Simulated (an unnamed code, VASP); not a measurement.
# Two plane-wave programs on TlCl

```xyz
2
Lattice="0.0000 3.0988 3.0988 3.0988 0.0000 3.0988 3.0988 3.0988 0.0000" Properties=species:S:1:pos:R:3 pbc="T T T"
Tl    0.0000    0.0000    0.0000
Cl    3.0988    3.0988    3.0988
```

Alike in both runs: task single point; functional r2SCAN; k mesh 8 × 8 × 8; occupations gaussian, width 0.02 eV; no spin polarisation.

|  | VASP | unnamed code |
| --- | --- | --- |
| version | VASP 6.6.1 | unnamed code |
| potentials or method | VASP PAW PBE potentials, release 64 (Tl_d, Cl) | scalar-relativistic, plane waves, PAW |
| plane-wave cutoff (eV) | 520 | 500 |
| valence electrons in the cell | 20 | 20 |

VASP gave:

| Quantity | Value |
| --- | --- |
| gap on the k mesh at the Fermi level (eV) | 2.26 |
| least direct gap on the mesh (eV) | 2.26 |
| pressure (GPa) | 3.2 |

Q: Which values does the unnamed code return?

A: gap on the k mesh at the Fermi level (eV): 2.25; least direct gap on the mesh (eV): 2.25; pressure (GPa): 3.3.

Caveats: the PAW data sets were made with another functional, which shifts forces and pressure a little (VASP); spin-orbit coupling is left out, which as a rule narrows the gap of such compounds by several tenths of an eV. A k mesh can miss the band edges.

Run times:

|  | VASP | unnamed code |
| --- | --- | --- |
| wall time | not given | 2.8 s |
| run on | 1 core | 1 thread |
| processor | Intel Xeon Platinum 8488C (Sapphire Rapids) | not recorded |
| launch command | `mpirun -np 1 vasp_std > vasp.out` | `dft run input.yaml --threads 1 --pin off --max-ram 1331MiB --backend cpu --events-out ev --progress --plain --runs-dir out` |

Each run was timed once on a host shared with other jobs, which can slow it. A time includes anything else that the run computed. The unnamed code was a development build. These times show the scale of the cost.
